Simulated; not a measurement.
## Does this entry for GaH3O3 lie near equilibrium?

The cell is a computed structure from the Materials Project (it need not be an observed phase), atoms as given.

Space group R-3:H (No. 148); a = 10.5632, c = 6.3858 Å, γ = 120.00°.

```
site  Wyckoff  site symmetry       x       y       z
 Ga1       9d             -1  0.3333  0.1667  0.1667
 Ga2       3b            -3.  0.0000  0.0000  0.5000
  H5      18f              1  0.6955  0.9389  0.4884
  H6      18f              1  0.1864  0.0715  0.7709
 O17      18f              1  0.6058  0.8906  0.5751
 O18      18f              1  0.1471  0.9848  0.6772
```

One atom of each set is listed; the run and its k-mesh use a cell of 28 atoms with edges of 6.46, 6.46, 6.46 Å.

All values are calculated (DFT, PBE, plane waves and PAW, scalar-relativistic, 420 eV cutoff, Γ-centred 4×4×4 k-points, Fermi–Dirac smearing 0.02 eV), not measured.

(1) Do the atoms and the cell lie near the calculated equilibrium?

Results:

(1) Not quite. The largest force is 0.28 eV/Å, on atom 6 (H: 1 O at 0.99 Å; also 1 O at 1.65 Å), and the pressure is 6.2 GPa. Relaxing the atoms is still advisable, since electric field gradients respond to shifts of a few hundredths of an ångström.

The run behind this (28 atoms in its input) took 34 s of wall time on one thread of Arm Neoverse V1. Launch command: `dft run input.yaml --threads 1 --pin off --max-ram 2560MiB --backend cpu --events-out ev --progress --plain --runs-dir out`. The host was shared, so the time is rough. The program was a development build.
